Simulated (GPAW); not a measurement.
# TiAu (P-6m2) in GPAW: single point with PBE

Aim: the single point of TiAu with PBE.

Program: GPAW 26.7.0. These are calculated values, not measurements. Logs are shortened: lines on timing, memory, paths and dates and some standing lists are left out, and cuts for length are marked. The log counts tension as positive stress, the text compression.

## 1. The structure

Symmetry: P-6m2, No. 187, hexagonal system. Conventional cell: a = 2.986 Å, b = 2.986 Å, c = 4.554 Å, α = 90.00°, β = 90.00°, γ = 120.00°. Around Au (site symmetry -6m2) lie 6 Ti at 2.86 Å and 6 Au at 2.99 Å. Ti (site symmetry -6m2) is surrounded by 6 Au at 2.86 Å and 6 Ti at 2.99 Å.

Measurements of this composition are mostly on another form, of space group No. 51.

## 2. Single point, PBE

Input file run.py:

```python
from ase.dft.bandgap import bandgap
from ase.io import read, write
from ase.units import GPa
from gpaw import GPAW, PW

atoms = read('POSCAR')

calc = GPAW(mode=PW(500),
            xc='PBE',
            kpts={'size': (8, 8, 5), 'gamma': True},
            occupations={'name': 'fermi-dirac', 'width': 0.05},
            nbands=24,
            maxiter=120,
            txt='gpaw.txt')
atoms.calc = calc
energy = atoms.get_potential_energy()
forces = atoms.get_forces()
stress = atoms.get_stress()
calc.write('gs.gpw')
write('result.traj', atoms)
print(f'Energy: {energy:.6f} eV')
print('Forces (eV/A):')
print(forces.round(4))
print('Stress (GPa):', (stress / GPa).round(3))
print('Fermi level:', round(calc.get_fermi_level(), 4), 'eV')
print(f'Gap: {bandgap(calc)[0]:.4f} eV, direct: {bandgap(calc, direct=True)[0]:.4f} eV')
```

Input file POSCAR:

```
TiAu
1.0
    2.9864759274      0.0000000000      0.0000000000
   -1.4932379637      2.5863640209      0.0000000000
    0.0000000000      0.0000000000      4.5540180000
Au Ti
1 1
Direct
    0.3333333333      0.6666666667      0.5000000000
    0.0000000000      0.0000000000      0.0000000000
```

Potentials or basis: GPAW PAW data sets (gpaw-data 1.2.1), pw.

The run is started by

```sh
> OMP_NUM_THREADS=1 python run.py
```

gpaw.txt:

```text
__  _  _
 | _ |_)|_||  |
 |__||  | ||/\| - 26.7.0

Input parameters:
  mode=PW(ecut=500.0),
  kpts=MonkhorstPack(size=(8, 8, 5), gamma=True),
  maxiter=120,
  nbands=24,
  occupations=Occupations(name='fermi-dirac', width=0.05),
  xc=XC(name='PBE')

Diagonalizing LCAO Hamiltonian
Converting LCAO to pw mode

         Au

       Ti

Atoms  # Å, Bohr magnetons
|   | symbol |         x |        y |        z |    initial magnetic moments |
|---|--------|-----------|----------|----------|-----------------------------|
| 0 |     Au | -0.000000 | 1.724243 | 2.277009 | ( 0.0000,  0.0000,  0.0000) |
| 1 |     Ti |  0.000000 | 0.000000 | 0.000000 | ( 0.0000,  0.0000,  0.0000) |

Unit cell  # Å
| periodic |         x |        y |        z |  lengths |     angles |
|----------|-----------|----------|----------|----------|------------|
|      yes |  2.986476 | 0.000000 | 0.000000 | 2.986476 |  90.000000 |
|      yes | -1.493238 | 2.586364 | 0.000000 | 2.986476 |  90.000000 |
|      yes |  0.000000 | 0.000000 | 4.554018 | 4.554018 | 120.000000 |

Number of symmetries: 12
Symmetry operations  # r_c * U_cc + t_c -> r_c
|    | kind |            matrix            |
|----|------|------------------------------|
|  0 |  σ   |  1, 1, 0,  0,-1, 0,  0, 0, 1 |
|  1 |  C2  |  1, 1, 0,  0,-1, 0,  0, 0,-1 |
|  2 |  E   |  1, 0, 0,  0, 1, 0,  0, 0, 1 |
|  3 |  σ   |  1, 0, 0,  0, 1, 0,  0, 0,-1 |
|  4 |  C3  |  0, 1, 0, -1,-1, 0,  0, 0, 1 |
|  5 |  S3  |  0, 1, 0, -1,-1, 0,  0, 0,-1 |
|  6 |  σ   |  0,-1, 0, -1, 0, 0,  0, 0, 1 |
|  7 |  C2  |  0,-1, 0, -1, 0, 0,  0, 0,-1 |
|  8 |  σ   | -1, 0, 0,  1, 1, 0,  0, 0, 1 |
|  9 |  C2  | -1, 0, 0,  1, 1, 0,  0, 0,-1 |
| 10 |  C3  | -1,-1, 0,  1, 0, 0,  0, 0, 1 |
| 11 |  S3  | -1,-1, 0,  1, 0, 0,  0, 0,-1 |

BZ-sampling:
  Number of BZ points: 320
  Number of IBZ points: 30

  Monkhorst-Pack size: [8, 8, 5]
  Monkhorst-Pack shift: [0.0625, 0.0625, 0.0]

K-points  # in reciprocal-cell coordinates
|     |                                coordinates |     weight |
|-----|--------------------------------------------|------------|
|   0 | (  0.00000000,   0.00000000,   0.00000000) | 0.00312500 |
|   1 | (  0.00000000,   0.00000000,   0.20000000) | 0.00625000 |
|   2 | (  0.00000000,   0.00000000,   0.40000000) | 0.00625000 |
|   3 | (  0.12500000,   0.00000000,   0.00000000) | 0.01875000 |
|   4 | (  0.12500000,   0.00000000,   0.20000000) | 0.03750000 |
|   5 | (  0.12500000,   0.00000000,   0.40000000) | 0.03750000 |
|   6 | (  0.25000000,  -0.12500000,   0.00000000) | 0.01875000 |
|   7 | (  0.25000000,  -0.12500000,   0.20000000) | 0.03750000 |
|   8 | (  0.25000000,  -0.12500000,   0.40000000) | 0.03750000 |
|   9 | (  0.25000000,   0.00000000,   0.00000000) | 0.01875000 |
| ... |                                            |            |
|  29 | (  0.50000000,   0.50000000,   0.40000000) | 0.01875000 |

Plane wave coefficients: 912
Cutoff: 500.0 eV

Spin-components: 1 (collinear spins)
Bands:           24
Projectors:      12
Spin-degeneracy: 2
Datatype:        complex128

Parallelization:
  kpt:    1
  domain: 1
  band:   1

Density:
  Valence electrons: 23.0
  Components: 1
  Grid points: [16 16 24]
  Charge: 0.0  # |e|

Potential:
  Grid points: [16 16 24]

species:
  Au:
    name:    Gold
    Z:       79.0
    valence: 11
    core:    68
    charge:  0.0  # [|e|]
    compensation charges:
      type: gauss
      rc: 0.42  # [Å]
      lmax: 2
    cutoffs:
      filter: 2.33  # [Å]
      core: 2.81  # [Å]
    projectors
    | kind |    occ | energy [eV] | rcut [Å] |
    |------|--------|-------------|----------|
    |   6s |  1.000 |      -5.728 |    1.323 |
    |   6p |  0.000 |      -0.775 |    1.323 |
    |   5d | 10.000 |      -6.891 |    1.323 |
    |    s |        |      21.484 |    1.323 |
    |    p |        |      26.436 |    1.323 |
    |    d |        |      20.321 |    1.323 |

    Using partial waves for Au as LCAO basis

  Ti:
    name:    Titanium
    Z:       22.0
    valence: 12
    core:    10
    charge:  0.0  # [|e|]
    compensation charges:
      type: gauss
      rc: 0.38  # [Å]
      lmax: 2
    cutoffs:
      filter: 2.23  # [Å]
      core: 1.02  # [Å]
    projectors
    | kind |    occ | energy [eV] | rcut [Å] |
    |------|--------|-------------|----------|
    |   3s |  2.000 |     -62.623 |    1.270 |
    |   4s |  2.000 |      -4.466 |    1.270 |
    |   3p |  6.000 |     -38.862 |    1.058 |
    |   4p |  0.000 |      -1.466 |    1.058 |
    |   3d |  2.000 |      -4.258 |    1.058 |
    |    d |        |      22.953 |    1.058 |

    Using partial waves for Ti as LCAO basis

Reference energy: -539822.285391  # eV

eigensolver:
  PPCG
  Converge bands: occupied
  niter=2

density mixing:
  MSR1-Mixer
  Pratt-step length: 0.05
  Maximum mixing coefficient: 0.75
  Old densities: 10
  SVD Regularization: 0.005
  Good broyden scale: 1.0
  Trust region scale: 1.0
  Backstep threshold: 4.0
  History deletion threshold: 6.0
  Fourier metric: weight=20.0, sigma=0.015

occupation numbers:
  Fermi-Dirac:
    width: 0.0500  # eV

poisson solver:
  ecut: 4000.0  # eV

xc functional:
  name: PBE with 2 nearest neighbor stencil

convergence criteria:
- Maximum [total energy] change in last 3 cyles: 0.0005 eV / valence electron
- Maximum integral of absolute [dens]ity change: 0.0001 electrons / valence electron
- Maximum integral of absolute [eigenst]ate change: 4e-08 eV^2 / valence electron
maximum number of iterations: 120

SCF iterations
|iter     | |      energy | eigst |  dens |
|---------|-|-------------|-------|-------|
|iter:   1| |  -12.482965 | -0.10 |       |
|iter:   2| |  -11.067417 | -2.19 | -0.84 |
|iter:   3| |  -10.403686 | -2.25 | -1.08 |
|iter:   4| |  -10.123611 | -2.08 | -1.31 |
|iter:   5| |  -10.114040 | -3.64 | -1.93 |
|iter:   6| |  -10.110807 | -3.25 | -2.15 |
|iter:   7| |  -10.109462c| -4.83 | -2.48 |
|iter:   8| |  -10.109267c| -5.48 | -2.92 |
|iter:   9| |  -10.109267c| -6.42 | -3.60 |
|iter:  10| |  -10.109266c| -7.89c| -4.37c|

Converged in 10 steps
Energy contributions relative to reference atoms: (reference = -539822.285391)

Energy contributions:
  Kinetic:         -10.121014
  Coulomb:           7.418853
  Zero:              0.160647
  External:          0.000000
  Xc:               -7.552078
  Entropy:          -0.031349
  Spinorbit:         0.000000
  ----------------------------
  Free energy:     -10.124941
  Extrapolated:    -10.109266

dipole moment: (-7.779995, -6.470699, -14.476888)  # |e|*Ang

Fermi level: 9.186
Eigenvalues  # (at kpt = [0.000, 0.000, 0.000])
| band index |      eig [eV] | occ [0-2] |
|------------|---------------|-----------|
|          0 |       -47.844 |     2.000 |
|        ... |               |           |
|          3 |       -23.835 |     2.000 |
|          4 |         0.630 |     2.000 |
|          5 |         3.110 |     2.000 |
|          6 |         4.484 |     2.000 |
|          7 |         4.484 |     2.000 |
|          8 |         5.431 |     2.000 |
[... 8 lines left out ...]
|         17 |        23.531 |     0.000 |
|         18 |        26.333 |     0.000 |
|        ... |               |           |
|         23 |        29.405 |     0.000 |

No gap
No difference between direct/indirect transitions

Forces  # eV/Ang
|        x |       y |       z |
|----------|---------|---------|
| -0.00000 | 0.00000 | 0.00000 |  # Au   0
| -0.00000 | 0.00000 | 0.00000 |  # Ti   1

Stress tensor  # eV/Ang^3
|        x |        y |        z |
|----------|----------|----------|
| 0.002718 | 0.000000 | 0.000000 |
| 0.000000 | 0.002718 | 0.000000 |
| 0.000000 | 0.000000 | 0.006324 |

# Writing to gs.gpw (mode='')
```

Run time: 16 s. Hardware: 1 thread of Intel Xeon Platinum 8259CL at 2.50GHz (Skylake/Cascade Lake), shared host; peak memory 0.15 GiB.

Results:

```yaml
Free_energy: -10.1249 eV
Pressure: -0.6 GPa
Band_gap_on_the_k_mesh: none (metal or under the smearing width)
```

Caveat: with these Cu and Au data sets, volumes or pressures lay over 1.5 % or 2 GPa off other programs in two to four cells of ten; the cutoff is short for stress and forces, so pressures can be off by a GPa or more. Spin-orbit coupling is left out, which matters for the levels of Au.
